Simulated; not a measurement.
# Ni3Sn2S2: electron–phonon coupling, part 2 of 2

Aim: for Ni3Sn2S2, tighten the relaxation for response calculations and compute electron–phonon coupling and what follows from it.

DFT PBE, scalar-relativistic, plane waves, PAW. Earlier steps stand in the parts before.

## Step 3: Electron–phonon coupling

Input file input.yaml:

```yaml
crystal:
  lattice:
    - [2.7763165499, 1.6029071074, 4.418538459]
    - [-2.7763165499, 1.6029071074, 4.418538459]
    - [0.0, -3.2058142148, 4.4185384591]
  atoms:
    - { symbol: Ni, position: [0.0, 0.5, 0.5] }
    - { symbol: Ni, position: [0.5, 0.0, 0.5] }
    - { symbol: Ni, position: [0.5, 0.5, 0.0] }
    - { symbol: Sn, position: [0.5, 0.5, 0.5] }
    - { symbol: Sn, position: [0.0, 0.0, 0.0] }
    - { symbol: S, position: [0.2211312945, 0.2211312945, 0.2211312945] }
    - { symbol: S, position: [0.7788687055, 0.7788687055, 0.7788687055] }
basis:
  ecutwfc: 420
kpoints:
  mp_grid: { grid: [10, 10, 10] }
hamiltonian:
  xc: pbe
scf:
  occupations: { method: fermi_dirac, width: 0.15 }
output:
  eigenvalues: true
phonons:
  method: dfpt
  qmesh: [2, 2, 2]
  temperatures: { t_max: 1000, t_step: 25 }
  qpath:
    path:
      - [[0.0, 0.0, 0.0], [0.5, 0.5, 0.5], [0.74559928, 0.25440072, 0.5]]
      - [[0.5, -0.25440072, 0.25440072], [0.5, 0.0, 0.0], [0.0, 0.0, 0.0], [0.37720036, -0.37720036, 0.0]]
      - [[0.62279964, 0.0, 0.37720036], [0.5, 0.0, 0.5], [0.0, 0.0, 0.0]]
    npoints: 8
  electrical_resistivity: { temperatures: [100, 200, 300, 500] }
  superconductivity: {}
```

The run is started by

```sh
dft run input.yaml --threads 8 --pin off --max-ram 22528MiB --backend cpu --events-out ev --progress --plain --runs-dir out
```

What it wrote:

```text
Warning: phonons: the dynamical matrix that this run interpolates holds no multipole term above the dipole-dipole one, and a site of this crystal is no centre of inversion, so its interpolated transverse optical and acoustic branches and sound speeds can stay off near Gamma, and the density of states and the thermodynamics with them. What a run solves at a wave vector of phonons.qpoints, Gamma apart, where the deck admits one, is free of this, and under fd what a larger phonons.supercell samples
Warning: RAYON_NUM_THREADS=8 ignored (pool sized by the plan → 8); use --threads N
band count auto-derived: 58 (N_el = 94.0; filled up to band 47; 57 by the electrons, moments and atoms)
[... 10 set-up lines as earlier in the session ...]
Crystal: 7 atoms, lattice volume = 117.980 Å³
Basis set: ecut = 420 eV, 2295 PW (Γ), exchange–correlation on 80×80×80 points (8 copies of the dense FFT grid, shifted against one another)
Bands: 58, of which v1, the nominal top of the filled ones, is band 47 counted from 1 (46 counted from 0)
[... 1 set-up line as earlier in the session ...]
k-points: 116 of 1000
[... 10 set-up lines as earlier in the session ...]
SCF iter   1: F=—  HF=-31374.495868 eV  |F-HF|=—  |Δ(HF+E_count)|=         —  Δρ=2.44e-3  dr2=1.93e-3  ethr=1.77e-3  ⟨swp⟩=7.6  Hψ=26997  notcnv=0  defer=25
preconditioner: auto → Kerker (q_TF=auto, 2.627 Å⁻¹)  [metal: Δε(μ)=0.008 eV  Ē_g=12.957 eV  σ=0.150 eV  W_gap=0.01  n_scr=26 (ndim 8)  ℏωp=28.6 eV  f_vac=0.000  D(μ)=3.39/eV (n_scr^D=20)]
SCF iter   2: F=—  HF=-31374.495398 eV  |F-HF|=—  |Δ(HF+E_count)|=   4.70e-4  Δρ=1.57e-3  dr2=1.62e-3  ethr=2.06e-6  ⟨swp⟩=2.1  Hψ=13234  notcnv=0  defer=25
SCF iter   3: F=—  HF=-31374.495673 eV  |F-HF|=—  |Δ(HF+E_count)|=   2.75e-4  Δρ=3.56e-4  dr2=1.06e-4  ethr=1.72e-6  ⟨swp⟩=2.1  Hψ=7993  notcnv=0  defer=25
SCF iter   4: F=—  HF=-31374.495728 eV  |F-HF|=—  |Δ(HF+E_count)|=   5.55e-5  Δρ=1.67e-4  dr2=3.54e-5  ethr=1.13e-7  ⟨swp⟩=2.0  Hψ=9328  notcnv=0  defer=25
SCF iter   5: F=—  HF=-31374.495732 eV  |F-HF|=—  |Δ(HF+E_count)|=   3.57e-6  Δρ=3.33e-5  dr2=1.79e-6  ethr=3.77e-8  ⟨swp⟩=1.0  Hψ=6647  notcnv=0  defer=25
SCF iter   6: F=—  HF=-31374.495730 eV  |F-HF|=—  |Δ(HF+E_count)|=   1.70e-6  Δρ=1.90e-5  dr2=2.93e-7  ethr=1.90e-9  ⟨swp⟩=2.0  Hψ=9345  notcnv=0  defer=26
SCF iter   7: F=—  HF=-31374.495730 eV  |F-HF|=—  |Δ(HF+E_count)|=   2.65e-8  Δρ=5.46e-6  dr2=2.71e-8  ethr=3.12e-10  ⟨swp⟩=2.2  Hψ=10381  notcnv=0  defer=25
SCF iter   8: F=—  HF=-31374.495730 eV  |F-HF|=—  |Δ(HF+E_count)|=   1.43e-9  Δρ=9.43e-7  dr2=1.32e-9  ethr=2.88e-11  ⟨swp⟩=2.0  Hψ=9153  notcnv=0  defer=25
SCF iter   9: F=—  HF=-31374.495730 eV  |F-HF|=—  |Δ(HF+E_count)|=  1.60e-10  Δρ=2.53e-7  dr2=1.47e-10  ethr=1.40e-12  ⟨swp⟩=2.0  Hψ=11570  notcnv=0  defer=25
SCF iter  10: F=—  HF=-31374.495730 eV  |F-HF|=—  |Δ(HF+E_count)|=  1.46e-11  Δρ=1.16e-7  dr2=2.02e-11  ethr=1.00e-12  ⟨swp⟩=1.0  Hψ=6644  notcnv=0  defer=25
[... 1 line left out ...]
SCF 1 converged in 11 iterations: F = -31374.495730 eV  dr2 = 2.17e-12
Initial density: read from a saved state, or passed on in memory by an earlier SCF of this step, an earlier step, the calling program or the single point that the run made first
[... 2 lines left out ...]
eigensolver tolerance schedule: the retry pair's looser diagonalisation over-reported the residual by 72881.42 of it (diagonalisation noise at an unbounded share of the residual, at the tolerance the schedule requests for it); recorded, not acted on — ethr = c·dr2/N_el stays at c = 1.0e-1
preconditioner: auto → Kerker (q_TF=auto, 2.627 Å⁻¹)  [metal: Δε(μ)=0.008 eV  Ē_g=12.954 eV  σ=0.150 eV  W_gap=0.01  n_scr=26 (ndim 8)  ℏωp=28.6 eV  f_vac=0.000  D(μ)=3.38/eV (n_scr^D=20)]
[... 16 lines left out ...]
SCF 2 converged in 13 iterations: F = -31374.495730 eV  dr2 = 1.65e-17
phonons: the bands overlap, so this run is a metal and interpolates without the dipole-dipole term. If the crystal is really an insulator or semiconductor, its LO-TO splitting is missing
NSCF: frozen V_eff on 116 k-points
NSCF: frozen V_eff on 504 k-points
DFPT response loops at q = (0, 0, 0) (fractional): preconditioner auto → Kerker (q_TF=auto, 2.627 Å⁻¹) (partly filled bands, converged f_vac=0.000); β = 1.00, the filter's whole step (`scf.mixing.beta` (0.50) is not read by the response loops under this deck's `scf.mixing.preconditioner`; to damp them name `kerker` or `kerker_dos`, under which they read `scf.mixing.beta`, and type it under 1.00, their step now; both keys bind the ground state too); Broyden in place of MSR1
NSCF: frozen V_eff on 1008 k-points
DFPT response loops at q = (0, 0, -0.5) (fractional): mixed as the last ones told, above
NSCF: frozen V_eff on 1008 k-points
DFPT response loops at q = (0, -0.5, -0.5) (fractional): mixed as the last ones told, above
NSCF: frozen V_eff on 1008 k-points
DFPT response loops at q = (-0.5, -0.5, -0.5) (fractional): mixed as the last ones told, above
[... 1 line left out ...]
SCF iter   2: F=—  HF=-31374.495398 eV  |F-HF|=—  |Δ(HF+E_count)|=   4.70e-4  Δρ=1.57e-3  dr2=1.62e-3  ethr=2.06e-6  ⟨swp⟩=2.1  Hψ=13234  notcnv=0  defer=25
SCF iter   3: F=—  HF=-31374.495673 eV  |F-HF|=—  |Δ(HF+E_count)|=   2.75e-4  Δρ=3.56e-4  dr2=1.06e-4  ethr=1.72e-6  ⟨swp⟩=2.1  Hψ=7993  notcnv=0  defer=25
SCF iter   4: F=—  HF=-31374.495728 eV  |F-HF|=—  |Δ(HF+E_count)|=   5.55e-5  Δρ=1.67e-4  dr2=3.54e-5  ethr=1.13e-7  ⟨swp⟩=2.0  Hψ=9328  notcnv=0  defer=25
SCF iter   5: F=—  HF=-31374.495732 eV  |F-HF|=—  |Δ(HF+E_count)|=   3.57e-6  Δρ=3.33e-5  dr2=1.79e-6  ethr=3.77e-8  ⟨swp⟩=1.0  Hψ=6647  notcnv=0  defer=25
SCF iter   6: F=—  HF=-31374.495730 eV  |F-HF|=—  |Δ(HF+E_count)|=   1.70e-6  Δρ=1.90e-5  dr2=2.93e-7  ethr=1.90e-9  ⟨swp⟩=2.0  Hψ=9345  notcnv=0  defer=26
SCF iter   7: F=—  HF=-31374.495730 eV  |F-HF|=—  |Δ(HF+E_count)|=   2.65e-8  Δρ=5.46e-6  dr2=2.71e-8  ethr=3.12e-10  ⟨swp⟩=2.2  Hψ=10381  notcnv=0  defer=25
SCF iter   8: F=—  HF=-31374.495730 eV  |F-HF|=—  |Δ(HF+E_count)|=   1.43e-9  Δρ=9.43e-7  dr2=1.32e-9  ethr=2.88e-11  ⟨swp⟩=2.0  Hψ=9153  notcnv=0  defer=25
SCF iter   9: F=—  HF=-31374.495730 eV  |F-HF|=—  |Δ(HF+E_count)|=  1.60e-10  Δρ=2.53e-7  dr2=1.47e-10  ethr=1.40e-12  ⟨swp⟩=2.0  Hψ=11570  notcnv=0  defer=25
SCF iter  10: F=—  HF=-31374.495730 eV  |F-HF|=—  |Δ(HF+E_count)|=  1.46e-11  Δρ=1.16e-7  dr2=2.02e-11  ethr=1.00e-12  ⟨swp⟩=1.0  Hψ=6644  notcnv=0  defer=25
SCF iter  11: F=-31374.495730 eV  HF=-31374.495730 eV  |F-HF|=7.28e-12  |Δ(HF+E_count)|=    0.00e0  Δρ=3.98e-8  dr2=2.17e-12  ethr=1.00e-12  ⟨swp⟩=3.0  Hψ=13383  notcnv=0
SCF 3 converged in 11 iterations: F = -31374.495730 eV  dr2 = 2.17e-12
NSCF: frozen V_eff on 116 k-points
NSCF: frozen V_eff on 116 k-points
NSCF: frozen V_eff on 65 k-points
NSCF: frozen V_eff on 189 k-points
SCF converged after 11 iterations
Free energy (F): -31374.495730 eV
Harris-Foulkes:  -31374.495730 eV  (|F-HF|=0.00e0)
Internal energy: -31374.240310 eV  (E = F + TS)
E sigma→0 (E₀):  -31374.368020 eV
Entropy (-TS):   -0.255420 eV (-36.489 meV/atom)
Fermi energy:    12.627270 eV
--- Per-component energies (eV) ---
  E_band       = -1213.736205
  E_kinetic    = 1441.541415
  E_local      = -16214.542288  (includes V_loc(G=0)·N_el)
  E_nonlocal   = 1912.382264
  E_hartree    = 7330.959879
  E_xc         = -1214.414562
  E_vxc        = -696.032319  (∫ρ·V_xc dr)
  E_paw        = -14374.825008  (= ΣΔE_a)
  E_vpaw       = -2319.006745  (= ΣTr[D̂ρ^β])
  E_aug_tail   = 0.001514  (compensation charges beyond the density's cutoff)
  E_ewald      = -10255.343524
  E_smearing   = -0.255420  (= −TS)
  E_closure    = -0.000000  (closes the sum)
  Σ components = -31374.495730   (vs F -31374.495730, Δ=0.00e0)
--- Band table (eV; the first three rows and the last of 116) ---
  k-point 0: bands = ["-90.6430", "-90.6393", "-90.6393", "-51.3248", "-51.3003", "-51.3003", "-50.9802", "-50.9595", "-50.9595", "-50.9076", "-50.9076", "-50.8929", "-9.0606", "-9.0606", "-9.0098", "-9.0016", "-9.0016", "-8.9577", "-8.9416", "-8.9416", "-8.8689", "-8.8689", "-2.0874", "-0.5526", "4.3955", "6.0280", "6.7895", "6.8656", "6.8656", "8.0921", "8.8592", "8.8592", "9.9357", "9.9357", "9.9429", "10.0734", "10.0734", "10.3614", "10.5374", "10.5374", "10.8056", "10.8056", "11.1461", "11.2200", "11.2200", "11.8244", "12.0712", "12.2791", "12.2791", "12.6784", "15.5825", "15.5825", "15.8047", "15.8047", "16.4928", "20.2135", "22.1466", "22.1893"]
[... 3 lines left out ...]
--- Phonons (Γ-DFPT): 8 representative perturbations + reference (Σ response iterations 34) ---
  ASR residual: 1.350e-3 → 0.000e0 eV/Å²; symmetrization residual: 2.721e-7 eV/Å²
  ASR residual per site (eV/Å²): 1.32e-3 1.32e-3 1.35e-3 4.52e-5 1.11e-5 1.73e-4 1.73e-4
  Γ frequencies (cm⁻¹): 0.00 0.00 0.00 68.30 80.99 80.99 86.82 116.96 116.96 124.94 124.94 133.48 161.80 161.80 187.33 269.39 269.39 334.26 334.26 351.11 374.55
--- Phonons (arbitrary-q DFPT): 4 irreducible q on the 2×2×2 mesh ---
  q = [0.0000, 0.0000, 0.0000] (star 1, of the zone-centre solve; hermiticity 4.30e-8, symmetrization 1.14e-9): -0.00 -0.00 -0.00 68.30 80.99 80.99 86.82 116.96 116.96 124.94 124.94 133.48 161.80 161.80 187.33 269.39 269.39 334.26 334.26 351.11 374.55
  q = [0.0000, 0.0000, -0.5000] (star 3, 15 solved perturbations in 4896 linear systems a pass and spin channel, the states on 504 of 1000 k-point pairs; hermiticity 4.01e-8, symmetrization 5.19e-13): 56.56 57.38 70.41 77.02 95.78 97.08 105.09 111.20 113.69 121.97 123.05 124.31 138.60 139.82 172.84 274.80 284.35 302.34 332.05 363.27 380.33
  q = [0.0000, -0.5000, -0.5000] (star 3, 11 solved perturbations in 4656 linear systems a pass and spin channel, the states on 504 of 1000 k-point pairs; hermiticity 3.67e-8, symmetrization 1.86e-9): 45.16 64.51 89.30 89.84 92.67 98.99 101.52 104.44 109.60 113.78 120.39 120.41 137.53 152.08 154.13 279.83 294.75 306.41 332.47 363.93 371.71
  q = [-0.5000, -0.5000, -0.5000] (star 1, 8 solved perturbations in 1980 linear systems a pass and spin channel, the states on 504 of 1000 k-point pairs; hermiticity 3.24e-8, symmetrization 2.23e-9): 66.90 66.90 71.53 78.60 78.60 83.63 104.25 104.25 116.71 116.71 123.30 139.56 162.86 162.86 176.81 270.81 270.81 340.57 340.57 344.45 372.40
  sum rule: each row above includes the acoustic sum rule's correction from the zone centre's row sums; it moved no ω² by more than (2.69 cm⁻¹)²
  mesh force constants: q→R imaginary residual 9.67e-18; ASR residual 1.350e-3 → 0.000e0 eV/Å²; symmetrization residual 1.243e-14 eV/Å²
  interpolated dispersion: 59 rows × 21 modes
  density of states and harmonic sums: on the 14×14×14 q-mesh, interpolated from the force constants of a 2×2×2 supercell (no non-analytic term)
  largest difference from the sums on the solved wave vectors: F 9.81e-2 eV, S 1.30e-4 and C_V 3.22e-5 eV/K
  zero-point energy: 0.219432 eV/cell   skipped modes (ω ≤ 0): 3   left out of the sums: 5.21e-5 of the cell's modes: C_V's classical limit lies that fraction below 3 k_B per atom; for a crystal, a wire or a layer, F and S can be off by more, and a phonons.interpolated_qmesh denser along its periods is the remedy for the sampling
--- Electrical resistivity: potentials and phonons of a 2×2×2 supercell ---
  scattering by harmonic phonons alone, with no dipole-dipole term; scattering by other electrons, impurities, surfaces and spin disorder is left out, and so is spin–orbit coupling
  the resistivity is that of a variational response, whose dependence on the energy is improved iteratively
  at the Fermi level of each mesh (of a tensor a third of its trace):
           mesh   spin    states/(eV spin)  plasma energy (eV)         λ      λ_tr    ħω_log (meV)
       12×12×12                     1.8658              2.8075    0.4388    0.4228          13.307
          6×6×6                     1.7209              2.7494    0.3815    0.3892          13.243
          3×3×3                     1.0941              2.8624    0.2537    0.2848          13.518
  resistivity on the deck's mesh, µΩ·cm:
     T (K)       trace/3  mesh converged            xx            yy            zz    lowest order   relaxation time
    100.00      1.7024e1              no      1.3358e1      1.3358e1      2.4358e1        1.7953e1          1.7060e1
    200.00      4.1193e1              no      3.2481e1      3.2481e1      5.8617e1        4.2721e1          4.1122e1
    300.00      6.2017e1              no      4.9252e1      4.9252e1      8.7549e1        6.5603e1          6.1860e1
    500.00      9.0530e1              no      7.3709e1      7.3709e1      1.2417e2        1.0289e2          9.0366e1
  mean free path at 100 K (of a tensor a third of its trace): 20.0 nm by what each carries, 14.3 by the Fermi surface alone
  Hall coefficient in a weak field at 100 K (a third of the trace): -2.006e-9 m³/C (as a tensor it moves by 11.6 % between the two finest meshes); by each state's relaxation time: -2.001e-9 m³/C; by a constant relaxation time: -1.985e-9 m³/C
  mean free path at 200 K (of a tensor a third of its trace): 8.21 nm by what each carries, 5.92 by the Fermi surface alone
  Hall coefficient in a weak field at 200 K (a third of the trace): -1.823e-9 m³/C (as a tensor it moves by 8.4 % between the two finest meshes); by each state's relaxation time: -1.811e-9 m³/C; by a constant relaxation time: -1.757e-9 m³/C
  mean free path at 300 K (of a tensor a third of its trace): 5.68 nm by what each carries, 3.92 by the Fermi surface alone
  Hall coefficient in a weak field at 300 K (a third of the trace): -1.679e-9 m³/C (as a tensor it moves by 5.0 % between the two finest meshes); by each state's relaxation time: -1.667e-9 m³/C; by a constant relaxation time: -1.549e-9 m³/C
  mean free path at 500 K (of a tensor a third of its trace): 4.29 nm by what each carries, 2.66 by the Fermi surface alone
  Hall coefficient in a weak field at 500 K (a third of the trace): -1.529e-9 m³/C (as a tensor it moves by 3.6 % between the two finest meshes); by each state's relaxation time: -1.519e-9 m³/C; by a constant relaxation time: -1.287e-9 m³/C
  the resistivity times a path that all electrons share, by the Fermi surface of the deck's mesh alone (a third of the trace): 2.403e-15 Ω·m²
  not converged in the mesh (λ; λ_tr; the resistivity at 100 K by 21.46 %; the resistivity at 200 K by 18.35 %; the resistivity at 300 K by 17.37 %; the resistivity at 500 K by 18.79 %): between neighbouring meshes, the two finest first, λ moves by 13.05 % and 33.49 %, λ_tr by 8.35 % and 26.88 % and the resistivity by up to 21.46 % and 64.54 %; an estimate, no bound, puts it up to 2.9e-8 % above the Boltzmann equation's exact value after up to 3 iterations (at most 30 are made, fewer where the estimate is under 1.0e-6 % of each spin channel's own resistivity)
  vibrations of 8 cells: unjudged by the run; compare a larger repeat
  the changes of the potential over all sites missed a rigid shift's by 0.00 % (the site terms' by 0.04 %)
  at the force constants' own smearing the fine mesh and the k-points of their solves give squared frequencies that differ by 0.1 % of the larger at the most, at (-0.5, -0.5, -0.5)
--- Superconductivity: potentials and phonons of a 2×2×2 supercell ---
           mesh         λ    ħω_log (meV)  μ* declared at (meV)
       12×12×12    0.4388          13.307               17.904
          6×6×6    0.3815          13.243               18.033
          3×3×3    0.2537          13.518               18.404
  λ by the species' shares of the modes' patterns: Ni 0.2117, Sn 0.1527, S 0.0743
  with the Fermi level up to 47.2 meV (the hardest mode) off, states and modes as they are: density of states 1.5817 to 2.2396 /eV of one spin and cell, λ 0.3841 to 0.4979
  transition temperature on the deck's mesh (K), isotropic and anisotropic, restricted to the Fermi surface (FSR) and over the full bandwidth (FBW), and the last with the density of states resolved in a narrower window:
        μ*   McMillan   Allen–Dynes      iso. FSR      iso. FBW    aniso. FSR    aniso. FBW  narrow window
      0.08      1.518         1.551         1.387         1.417         1.526         1.541          1.539
      0.10      1.056         1.077         0.940         0.965         1.063         1.079          1.071
      0.12      0.689         0.701         0.602         0.622         0.706         0.723          0.711
      0.13      0.540         0.549         0.469         0.488         0.563         0.581          0.568
      0.14      0.414         0.420         0.359         0.376         0.443         0.460          0.446
      0.16      0.222         0.226         0.195         0.210         0.259         0.275          0.262
      0.20      0.038         0.039    none_found    none_found    none_found    none_found     none_found
  none_found: no transition down to 0.1 K
  isotope coefficients −∂ln Tc/∂ln M under μ* = 0.13, the force constants as they are, of the isotropic transitions restricted to the Fermi surface and over the full bandwidth: Ni 0.168 and 0.172, Sn 0.107 and 0.108, S 0.007 and 0.007
  gaps at the Fermi level over the full bandwidth under μ* = 0.1, 0.270 K: 0.080 to 0.236 meV
  gaps at the Fermi level over the full bandwidth under μ* = 0.13, 0.145 K: 0.037 to 0.131 meV
  gaps at the Fermi level over the full bandwidth under μ* = 0.16, 0.069 K: 0.014 to 0.064 meV
  not converged in the mesh (λ, the transition temperature): between neighbouring meshes, the two finest first, λ moves by 13.05 % and 33.49 % and the anisotropic transition temperature over the full bandwidth at μ* = 0.13 by 57.22 % and (not known); converged means that the two finest part by at most 2.00 % and 5.00 %
  vibrations of 8 cells: unjudged by the run; compare a larger repeat
  the changes of the potential over all sites missed a rigid shift's by 0.00 % (the site terms' by 0.04 %)
  at the force constants' own smearing the fine mesh and the k-points of their solves give squared frequencies that differ by 0.1 % of the larger at the most, at (-0.5, -0.5, -0.5)
```

It took 54 min on 8 threads of Intel Xeon Platinum 8375C at 2.90GHz (Ice Lake), shared host; peak memory 8.6 GiB.

Frequencies at the path's corners, from the force constants of the 2×2×2 mesh (cm⁻¹):

```
point                                                                    frequencies
    T  67 67 72 79 79 84 104 104 117 117 123 140 163 163 177 271 271 341 341 344 372
   H2  51 71 81 84 92 95 102 106 112 118 120 134 134 153 154 276 292 307 334 365 372
   H0  51 71 81 84 92 95 102 106 112 118 120 134 134 153 154 276 292 307 334 365 372
    L  57 57 70 77 96 97 105 111 114 122 123 124 139 140 173 275 284 302 332 363 380
   S0  47 71 76 89 90 92 108 110 110 122 123 126 130 146 158 278 297 298 332 367 372
   S2  47 71 76 89 90 92 108 110 110 122 123 126 130 146 158 278 297 298 332 367 372
    F  45 64 89 90 93 99 102 104 110 114 120 120 138 152 154 280 295 306 332 364 372
```

Phonon density of states in bins of 20 cm⁻¹:

(bin centre (cm⁻¹), share of modes (%)): (10, 0.1), (30, 0.9), (50, 6.1), (70, 7.8), (90, 14.8), (110, 18.9), (130, 10.0), (150, 8.3), (170, 4.1), (190, 0.3), (210, 0.0), (230, 0.0), (250, 0.0), (270, 6.0), (290, 3.6), (310, 3.7), (330, 5.7), (350, 1.6), (370, 7.9), (390, 0.0)

phthermo.tsv, divided by the number of atoms:

```csv
T (K),F_vib (meV),S (k_B),C_V (k_B)
0,31.3,0.00,0.00
25,31.3,0.10,0.31
50,30.6,0.56,1.07
75,28.8,1.10,1.59
100,25.9,1.61,1.94
125,21.9,2.07,2.18
150,17.0,2.49,2.36
175,11.2,2.86,2.49
200,4.7,3.20,2.59
225,-2.5,3.51,2.66
250,-10.4,3.79,2.72
275,-18.9,4.05,2.76
300,-27.9,4.30,2.80
325,-37.4,4.52,2.82
350,-47.3,4.73,2.85
375,-57.7,4.93,2.86
400,-68.6,5.11,2.88
425,-79.8,5.29,2.89
450,-91.3,5.45,2.90
475,-103.3,5.61,2.91
500,-115.5,5.76,2.92
525,-128.1,5.90,2.93
550,-140.9,6.04,2.93
575,-154.1,6.17,2.94
600,-167.5,6.30,2.94
625,-181.2,6.42,2.95
650,-195.2,6.53,2.95
675,-209.4,6.64,2.96
700,-223.8,6.75,2.96
725,-238.4,6.85,2.96
750,-253.3,6.96,2.96
775,-268.4,7.05,2.97
800,-283.7,7.15,2.97
825,-299.2,7.24,2.97
850,-314.9,7.33,2.97
875,-330.8,7.41,2.97
900,-346.8,7.50,2.98
925,-363.1,7.58,2.98
950,-379.5,7.66,2.98
975,-396.1,7.74,2.98
1000,-412.8,7.81,2.98
```

Phonon-limited resistivity from the Boltzmann equation on a 12×12×12 mesh (μΩ·cm):

```csv
T (K),ρxx,ρyy,ρzz
100,13.4,13.4,24.4
200,32.5,32.5,58.6
300,49.3,49.3,87.5
500,73.7,73.7,124
```

Superconducting T_c against the Coulomb pseudopotential μ*, which is an input and isn't computed:

```csv
μ*,Allen–Dynes (K),anisotropic Eliashberg (K)
0.08,1.55,1.54
0.10,1.08,1.08
0.12,0.70,0.72
0.13,0.55,0.58
0.14,0.42,0.46
0.16,0.23,0.27
0.20,0.04,under 0.1
```

## Step 4: What came out

The summary covers parts 1 to 2.

| quantity | value |
| --- | --- |
| highest frequency on the q mesh | 380 cm⁻¹ |
| zero-point energy | 31.3 meV/atom |
| S and C_V at 300 K | 4.30 and 2.80 k_B/atom |
| resistivity at 300 K | 49, 88 μΩ·cm |
| coupling constant λ | 0.44 |
| T_c by Allen–Dynes at μ* = 0.10 | 1.08 K |

**Reading.** No mode on the 2×2×2 mesh is imaginary. At 300 K the heat capacity has reached 93 % of the Dulong–Petit value, so most modes are already excited. The electron–phonon coupling λ = 0.44 is weak. The run reports that the fine mesh isn't converged, so these figures are loose. The final runs have no spin polarisation, so no magnetic state was tried and one may lie lower. For a metal these values are sensitive to the k mesh. Against the measured lattice constant a of Ni3Sn2S2, 5.46771 Å (293 K; powder; “Electron and phonon transport in shandite-structured Ni3Sn2S2”, 2016, arxiv:1609.08085), the calculated 5.553 Å is off by +1.6 %. That is the cell relaxed with PBE. A measured lattice constant c of Ni3Sn2S2 is 13.1922 Å (293 K; powder; “Electron and phonon transport in shandite-structured Ni3Sn2S2”, 2016, arxiv:1609.08085); the calculated 13.256 Å misses it by +0.5 %. The calculation is for a static lattice.
